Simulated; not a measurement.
# SiO2 (Cristobalite) (P4_12_12): settings compared, part 2 of 2

### 4 Relaxation of cell and atoms, r2SCAN+rVV10

input.yaml

```yaml
crystal:
  lattice:
    - [4.982, 0.0, 0.0]
    - [0.0, 4.982, 0.0]
    - [0.0, 0.0, 6.963]
  atoms:
    - { symbol: Si, position: [0.79897, 0.20103, 0.75] }
    - { symbol: Si, position: [0.70103, 0.70103, 0.5] }
    - { symbol: Si, position: [0.20103, 0.79897, 0.25] }
    - { symbol: Si, position: [0.29897, 0.29897, 0.0] }
    - { symbol: O, position: [0.10347, 0.23989, 0.82187] }
    - { symbol: O, position: [0.26011, 0.60347, 0.07187] }
    - { symbol: O, position: [0.89653, 0.76011, 0.32187] }
    - { symbol: O, position: [0.73989, 0.39653, 0.57187] }
    - { symbol: O, position: [0.60347, 0.26011, 0.92813] }
    - { symbol: O, position: [0.76011, 0.89653, 0.67813] }
    - { symbol: O, position: [0.39653, 0.73989, 0.42813] }
    - { symbol: O, position: [0.23989, 0.10347, 0.17813] }
hamiltonian:
  xc: r2scan
  pseudopotentials: { kind: paw }
  dispersion: rvv10
kpoints:
  mp_grid: { grid: [6, 6, 4] }
scf:
  occupations: { method: fermi_dirac, width: 0.05 }
output:
  forces: true
  stress: true
  eigenvalues: true
  write_density: true
  write_potential: true
  elf: true
  volumetric_format: npy
relax:
  f_tol: 0.01
  max_steps: 40
  cell: { stress_tol: 0.05 }
```

Potentials or basis: built-in PAW.

Run with:

```bash
> dft run input.yaml --threads 4 --pin off --max-ram 11264MiB --backend cpu --events-out ev --progress --plain --runs-dir out
```

The program printed:

```text
Warning: RAYON_NUM_THREADS=4 ignored (pool sized by the plan → 4); use --threads N
Engine: dft, aarch64-unknown-linux-gnu
Pseudopotentials: kind: paw
Pseudopotential: Si, paw, valence charge 4, recommended cutoff 500 eV (meta_gga), Si.paw
Pseudopotential: O, paw, valence charge 6, recommended cutoff 500 eV (meta_gga), O.paw
Functional definition: r2SCAN+rVV10
  parameter k0 = 0.174
  parameter k1 = 0.065
[... 160 lines left out ...]
  k-point 29: bands = ["-18.0244", "-18.0244", "-18.0244", "-18.0244", "-16.9564", "-16.9564", "-16.9564", "-16.9564", "-5.9206", "-5.9206", "-5.9206", "-5.9206", "-3.5283", "-3.5283", "-3.5283", "-3.5283", "-1.6088", "-1.6088", "-1.6088", "-1.6088", "-0.8511", "-0.8511", "-0.8511", "-0.8511", "0.1087", "0.1087", "0.1087", "0.1087", "0.9069", "0.9069", "0.9069", "0.9069", "11.4505", "11.4505", "11.4505", "11.4505", "12.1365", "12.1365", "12.1365", "12.1365", "12.8433", "12.8433", "12.8433", "12.8433"]
--- Relaxed structure (6 steps of the walk, 6 accepted, 1 SCFs on fresh bases) ---
  F+E_penalty+E_count = -7115.94465684 eV   max|allowed force component| = 7.525e-4 eV/Å   (the final SCF, on the basis selected at the relaxed cell)
  cell:  # Å, volume = 161.5418 Å³
    - [4.895158707510124, -2.4761908530870884e-34, 6.810663775286939e-18]
    - [-2.4761908530870884e-34, 4.895158707510124, -5.163256723546203e-34]
    - [9.518798046431746e-18, -7.216330074372632e-34, 6.741421280886841]
  atoms:
    - { symbol: Si, position: [0.8120608726890527, 0.1879391273109474, 0.7499999999999999] }
    - { symbol: Si, position: [0.6879391273109474, 0.6879391273109474, 0.49999999999999994] }
    - { symbol: Si, position: [0.1879391273109474, 0.8120608726890527, 0.24999999999999997] }
    - { symbol: Si, position: [0.31206087268905275, 0.31206087268905275, -1.0945299859058129e-19] }
    - { symbol: O, position: [0.12796424358332673, 0.23413385640741394, 0.809399861649227] }
    - { symbol: O, position: [0.2658661435925861, 0.6279642435833266, 0.05939986164922702] }
    - { symbol: O, position: [0.8720357564166736, 0.7658661435925861, 0.30939986164922706] }
    - { symbol: O, position: [0.734133856407414, 0.37203575641667336, 0.5593998616492271] }
    - { symbol: O, position: [0.6279642435833266, 0.2658661435925861, 0.9406001383507728] }
    - { symbol: O, position: [0.7658661435925861, 0.8720357564166736, 0.6906001383507729] }
    - { symbol: O, position: [0.3720357564166733, 0.734133856407414, 0.4406001383507729] }
    - { symbol: O, position: [0.23413385640741394, 0.12796424358332673, 0.19060013835077297] }
```

Run time: 96 s. Hardware: 4 threads of Arm Neoverse V2, shared host; peak memory 1 GiB.

Results:

```
Free energy                            : -7115.9447 eV
Relaxed volume                         : 13.46 Å³/atom
Relaxed cell                           : a = 4.895 Å, b = 4.895 Å, c = 6.741 Å, α = 90.00°, β = 90.00°, γ = 90.00°
Space group after relaxing (to 0.05 Å) : P4_12_12 (No. 92)
Energy gained by relaxing              : 4.3 meV/atom
Ionic steps                            : 7
Pressure after relaxing                : 0.0 GPa
Band gap on the k mesh                 : 6.35 eV, direct
```

The path:
```tsv
step	energy change (eV)	largest force (eV/Å)	volume (Å³)
1	0.0000	0.1979	172.82
2	-0.0079	0.1563	172.78
3	-0.0263	0.1311	170.86
4	-0.0548	0.0151	163.79
5	-0.0571	0.0273	161.81
6	-0.0573	0.0006	161.54
7	-0.0522	0.0009	161.54
```

Final structure:
```xyz
12
Lattice="4.8952 0.0000 0.0000 0.0000 4.8952 0.0000 0.0000 0.0000 6.7414" Properties=species:S:1:pos:R:3 pbc="T T T"
Si    3.9752    0.9200    5.0561
Si    3.3676    3.3676    3.3707
Si    0.9200    3.9752    1.6854
Si    1.5276    1.5276    0.0000
O     0.6264    1.1461    5.4565
O     1.3015    3.0740    0.4004
O     4.2688    3.7490    2.0858
O     3.5937    1.8212    3.7712
O     3.0740    1.3015    6.3410
O     3.7490    4.2688    4.6556
O     1.8212    3.5937    2.9703
O     1.1461    0.6264    1.2849
```

Caveat: the plane-wave basis is chosen anew once the cell has moved, so the energies of steps on either side of that aren't comparable; the PAW data sets come from PBE, with cores solved anew for the run's functional, which leaves a small shift of forces and pressure.

### 5 Single point, PBE

input.yaml: that of step 4 with these lines changed.

```diff
@@ -19,5 +19,4 @@
 hamiltonian:
-  xc: r2scan
+  xc: pbe
   pseudopotentials: { kind: paw }
-  dispersion: rvv10
 kpoints:
@@ -26,2 +25,4 @@
   occupations: { method: fermi_dirac, width: 0.05 }
+basis:
+  ecutwfc: "500 eV"
 output:
@@ -30,9 +31 @@
   eigenvalues: true
-  write_density: true
-  write_potential: true
-  elf: true
-  volumetric_format: npy
-relax:
-  f_tol: 0.01
-  max_steps: 40
-  cell: { stress_tol: 0.05 }
```

Run with:

```bash
> dft run input.yaml --threads 4 --pin off --max-ram 11264MiB --backend cpu --events-out ev --progress --plain --runs-dir out
```

It took 4.7 s on 4 threads of Arm Neoverse V2, shared host; peak memory 0.58 GiB.

It converged, with:

| Item | Value |
| --- | --- |
| Free energy | -7096.2896 eV |
| Pressure | 6.3 GPa |
| Largest force | 0.410 eV/Å |
| Band gap on the k mesh | 5.76 eV, direct |

Forces in eV/Å, atoms in the order of the input:
```
Si   0.099 -0.099  0.000
Si  -0.099 -0.099  0.000
Si  -0.099  0.099  0.000
Si   0.099  0.099  0.000
O    0.094 -0.079 -0.391
O    0.079  0.094 -0.391
O   -0.094  0.079 -0.391
O   -0.079 -0.094 -0.391
O    0.094  0.079  0.391
O    0.079 -0.094  0.391
O   -0.094 -0.079  0.391
O   -0.079  0.094  0.391
```

Stress tensor (GPa, compression positive):
```
6.09 0.00 0.00
0.00 6.09 0.00
0.00 0.00 6.74
```

Levels at points of the mesh, in eV from the valence-band top:
| k point | band 30 | band 31 | band 32 | band 33 | band 34 | band 35 |
| --- | --- | --- | --- | --- | --- | --- |
| (0.00, 0.00, 0.00) | -0.27 | -0.27 | 0.00 | 5.76 | 8.88 | 8.88 |
| (0.00, 0.00, -0.50) | -0.51 | -0.39 | -0.39 | 7.00 | 7.00 | 9.52 |
| (0.00, -0.50, 0.00) | -0.65 | -0.47 | -0.47 | 7.80 | 7.80 | 9.33 |
| (0.00, -0.50, -0.50) | -0.94 | -0.17 | -0.17 | 8.14 | 8.14 | 8.97 |
| (-0.50, -0.50, 0.00) | -0.60 | -0.55 | -0.55 | 8.78 | 8.78 | 8.92 |
| (-0.50, -0.50, -0.50) | -0.63 | -0.63 | -0.63 | 9.29 | 9.29 | 9.29 |

Caveat: the cell was measured hot, at 340 K.

### 6 Single point, PBE

input.yaml: that of step 5 with these lines changed.

```diff
@@ -22,7 +22,5 @@
 kpoints:
-  mp_grid: { grid: [6, 6, 4] }
+  mp_grid: { grid: [8, 8, 6] }
 scf:
   occupations: { method: fermi_dirac, width: 0.05 }
-basis:
-  ecutwfc: "500 eV"
 output:
```

Potentials or basis: built-in PAW.

Run with:

```bash
> dft run input.yaml --threads 4 --pin off --max-ram 11264MiB --backend cpu --events-out ev --progress --plain --runs-dir out
```

The program printed:

```text
Warning: RAYON_NUM_THREADS=4 ignored (pool sized by the plan → 4); use --threads N
[... 9 set-up lines as earlier in the session ...]
Crystal: 12 atoms, lattice volume = 172.824 Å³
Basis set: ecut = 420 eV, 3387 PW (Γ), exchange–correlation on 72×72×96 points (8 copies of the dense FFT grid, shifted against one another)
Bands: 44, of which v1, the nominal top of the filled ones, is band 32 counted from 1 (31 counted from 0)
[... 2 set-up lines as earlier in the session ...]
k-points: 60 of 384 (time reversal used)
[... 8 set-up lines as earlier in the session ...]
SCF iter   1: F=—  HF=-7096.245558 eV  |F-HF|=—  |Δ(HF+E_count)|=         —  Δρ=9.90e-4  dr2=4.90e-4  ethr=1.77e-3  ⟨swp⟩=6.9  Hψ=13959  notcnv=0  defer=104
preconditioner: auto → Resta (q_TF=auto, 2.312 Å⁻¹)  ε∞=2.8  [insulator: Δε(μ)=5.756 eV  Ē_g=16.800 eV  σ=0.050 eV  W_gap=1.00  n_scr=36 (ndim 8)  ℏωp=22.6 eV  f_vac=0.232  D(μ)=0.00/eV (n_scr^D=0)  ε∞_Penn≈2.8]
SCF iter   2: F=—  HF=-7096.248547 eV  |F-HF|=—  |Δ(HF+E_count)|=   2.99e-3  Δρ=5.22e-4  dr2=1.38e-4  ethr=7.65e-7  ⟨swp⟩=2.7  Hψ=5189  notcnv=0  defer=154
SCF iter   3: F=—  HF=-7096.249441 eV  |F-HF|=—  |Δ(HF+E_count)|=   8.93e-4  Δρ=2.11e-4  dr2=4.18e-5  ethr=2.15e-7  ⟨swp⟩=2.0  Hψ=4244  notcnv=0  defer=30
automatic band count: iteration 3 solves 41 bands in place of 44: the levels show a gap, and the empty bands left out lie too high to hold charge; the band table lists the bands solved (type scf.n_extra_bands for more)
SCF iter   4: F=—  HF=-7096.250031 eV  |F-HF|=—  |Δ(HF+E_count)|=   5.90e-4  Δρ=4.14e-5  dr2=1.71e-6  ethr=6.53e-8  ⟨swp⟩=2.0  Hψ=3722  notcnv=0  defer=30
SCF iter   5: F=—  HF=-7096.250033 eV  |F-HF|=—  |Δ(HF+E_count)|=   2.12e-6  Δρ=1.39e-5  dr2=2.04e-7  ethr=2.68e-9  ⟨swp⟩=2.3  Hψ=4323  notcnv=0  defer=30
SCF iter   6: F=-7096.250033 eV  HF=-7096.250033 eV  |F-HF|=6.41e-9  |Δ(HF+E_count)|=   4.93e-7  Δρ=1.44e-6  dr2=3.20e-9  ethr=1.56e-10  ⟨swp⟩=9.8  Hψ=11330  notcnv=0
SCF 1 converged in 6 iterations: F = -7096.250033 eV  dr2 = 3.20e-9
SCF converged after 6 iterations
Free energy (F): -7096.250033 eV
Harris-Foulkes:  -7096.250033 eV  (|F-HF|=6.41e-9)
Internal energy: -7096.250033 eV  (E = F + TS)
E sigma→0 (E₀):  -7096.250033 eV
Fermi energy:    4.284760 eV
--- Per-component energies (eV) ---
  E_band       = -357.986728
  E_kinetic    = 1614.941970
  E_local      = -4548.952041  (includes V_loc(G=0)·N_el)
  E_nonlocal   = 482.290129
  E_hartree    = 1675.482255
  E_xc         = -818.109378
  E_vxc        = -949.670081  (∫ρ·V_xc dr)
  E_paw        = -3326.094447  (= ΣΔE_a)
  E_vpaw       = -307.582694  (= ΣTr[D̂ρ^β])
  E_aug_tail   = 0.020893  (compensation charges beyond the density's cutoff)
  E_ewald      = -2175.829413
  E_smearing   = -0.000000  (= −TS)
  E_closure    = -0.000000  (closes the sum)
  Σ components = -7096.250033   (vs F -7096.250033, Δ=0.00e0)
--- Forces (eV/Å), atoms counted from 1 ---
  atom   1  Si     0.09953779    -0.09953779    -0.00000000
  atom   2  Si    -0.09953779    -0.09953779     0.00000000
  atom   3  Si    -0.09953779     0.09953779    -0.00000000
  atom   4  Si     0.09953779     0.09953779     0.00000000
  atom   5  O      0.09387066    -0.07895766    -0.39037893
  atom   6  O      0.07895766     0.09387066    -0.39037893
  atom   7  O     -0.09387066     0.07895766    -0.39037893
  atom   8  O     -0.07895766    -0.09387066    -0.39037893
  atom   9  O      0.09387066     0.07895766     0.39037893
  atom  10  O      0.07895766    -0.09387066     0.39037893
  atom  11  O     -0.09387066    -0.07895766     0.39037893
  atom  12  O     -0.07895766     0.09387066     0.39037893
  max |Σ_I F_I| component: 2.78e-16 eV/Å
--- Stress (GPa, compression-positive) ---
        6.077269       0.000000      -0.000000
        0.000000       6.077269      -0.000000
       -0.000000      -0.000000       6.725308
  P = ⅓ Tr σ = 6.2933 GPa (62.933 kbar)
--- Band table (eV; the first three rows and the last of 60) ---
  k-point 0: bands = ["-18.1396", "-17.2332", "-17.2332", "-16.0574", "-16.0061", "-16.0025", "-15.9899", "-15.9899", "-8.1927", "-6.0688", "-6.0688", "-4.4689", "-4.3454", "-4.3454", "-3.8530", "-3.6869", "-1.6282", "-1.6095", "-1.6095", "-1.0543", "-0.9667", "-0.6955", "-0.4765", "-0.4331", "-0.4331", "0.0353", "0.0353", "0.1483", "0.6890", "1.0758", "1.0758", "1.3476", "7.1089", "10.2291", "10.2291", "10.6380", "10.6380", "11.0594", "11.3794", "12.5370", "12.5370"]
  k-point 1: bands = ["-18.1113", "-17.4855", "-16.9643", "-16.1054", "-16.0052", "-16.0013", "-15.9921", "-15.9896", "-8.1129", "-6.5805", "-5.5859", "-4.5095", "-4.3427", "-4.2868", "-3.9020", "-3.7352", "-1.6011", "-1.5991", "-1.5486", "-1.0249", "-0.9317", "-0.6863", "-0.5586", "-0.4708", "-0.4484", "-0.2329", "0.2083", "0.3315", "0.7093", "0.9714", "1.0760", "1.2959", "7.2656", "9.7885", "10.4133", "10.5751", "10.9519", "11.0901", "11.2882", "12.4025", "12.4621"]
  k-point 2: bands = ["-18.0275", "-17.7082", "-16.6953", "-16.2416", "-16.0029", "-15.9984", "-15.9955", "-15.9914", "-7.8823", "-7.0797", "-5.1704", "-4.6335", "-4.2782", "-4.1743", "-4.0226", "-3.8614", "-1.5599", "-1.5468", "-1.4003", "-1.0030", "-0.8623", "-0.6660", "-0.6505", "-0.5830", "-0.5046", "-0.4373", "0.3563", "0.6276", "0.7694", "0.7819", "0.9989", "1.1494", "7.7034", "9.0832", "10.5543", "10.9516", "11.0995", "11.1410", "11.2111", "12.0476", "12.1894"]
  k-point 59: bands = ["-17.1959", "-17.1959", "-17.1959", "-17.1959", "-16.0681", "-16.0681", "-16.0681", "-16.0681", "-6.0865", "-6.0865", "-6.0865", "-6.0865", "-3.7357", "-3.7357", "-3.7357", "-3.7357", "-1.6480", "-1.6480", "-1.6480", "-1.6480", "-0.9027", "-0.9027", "-0.9027", "-0.9027", "-0.0052", "-0.0052", "-0.0052", "-0.0052", "0.7139", "0.7139", "0.7139", "0.7139", "10.6400", "10.6400", "10.6400", "10.6400", "11.2294", "11.2294", "11.2294", "11.2294", "11.8297"]
```

It took 8.6 s on 4 threads of Arm Neoverse V2, shared host; peak memory 0.63 GiB.

Results:

* Free energy: -7096.2500 eV
* Pressure: 6.3 GPa
* Largest force: 0.409 eV/Å
* Band gap on the k mesh: 5.76 eV, direct

Forces in eV/Å, atoms in the order of the input:
```
Si   0.100 -0.100  0.000
Si  -0.100 -0.100  0.000
Si  -0.100  0.100  0.000
Si   0.100  0.100  0.000
O    0.094 -0.079 -0.390
O    0.079  0.094 -0.390
O   -0.094  0.079 -0.390
O   -0.079 -0.094 -0.390
O    0.094  0.079  0.390
O    0.079 -0.094  0.390
O   -0.094 -0.079  0.390
O   -0.079  0.094  0.390
```

Stress tensor (GPa, compression positive):
```
6.08 0.00 0.00
0.00 6.08 0.00
0.00 0.00 6.73
```

Levels at points of the mesh, in eV from the valence-band top:
| k point | band 28 | band 29 | band 30 | band 31 | band 32 | band 33 | band 34 | band 35 | band 36 | band 37 |
| --- | --- | --- | --- | --- | --- | --- | --- | --- | --- | --- |
| (0.00, 0.00, 0.00) | -1.20 | -0.66 | -0.27 | -0.27 | 0.00 | 5.76 | 8.88 | 8.88 | 9.29 | 9.29 |
| (0.00, 0.00, -0.50) | -0.79 | -0.51 | -0.51 | -0.39 | -0.39 | 7.00 | 7.00 | 9.52 | 9.52 | 9.70 |
| (0.00, -0.50, 0.00) | -1.02 | -0.65 | -0.65 | -0.47 | -0.47 | 7.80 | 7.80 | 9.33 | 9.33 | 9.83 |
| (0.00, -0.50, -0.50) | -0.99 | -0.94 | -0.94 | -0.17 | -0.17 | 8.14 | 8.14 | 8.97 | 8.97 | 9.34 |
| (-0.50, -0.50, 0.00) | -1.34 | -0.60 | -0.60 | -0.55 | -0.55 | 8.78 | 8.78 | 8.91 | 8.91 | 9.92 |
| (-0.50, -0.50, -0.50) | -1.35 | -0.63 | -0.63 | -0.63 | -0.63 | 9.29 | 9.29 | 9.29 | 9.29 | 9.88 |

Caveat: the pressure holds a Pulay correction of +0.5 GPa for the finite cutoff; the cell was measured hot, at 340 K.

### 7 Overview

```tsv
task	level	cell	k mesh	cutoff (eV)	gap on the mesh (eV)	pressure (GPa)	relaxed volume (Å³/atom)	largest force (eV/Å)
relaxation of cell and atoms	PBE	relaxed	6 × 6 × 4	420	5.51	0.0	15.28	-
relaxation of cell and atoms	RPBE+D3(BJ)	relaxed	6 × 6 × 4	420	5.95	0.0	12.48	-
relaxation of cell and atoms	r2SCAN+rVV10	relaxed	6 × 6 × 4	500	6.35	0.0	13.46	-
single point	PBE	as given	6 × 6 × 4	500	5.76	6.3	-	0.41
single point	PBE	as given	8 × 8 × 6	420	5.76	6.3	-	0.41
```

Alike in all rows: potentials or basis built-in PAW; no spin polarisation; smearing fermi-dirac 0.05 eV.

Caveats: the plane-wave basis is chosen anew once the cell has moved, so the energies of steps on either side of that aren't comparable (some runs); the PAW data sets come from PBE, with cores solved anew for the run's functional, which leaves a small shift of forces and pressure (some runs); the cell was measured hot, at 340 K (some runs); the volume moved by -13 % from the deposited cell, more than functionals usually miss (some runs).

Absolute energies hang on the potentials; compare differences alone.
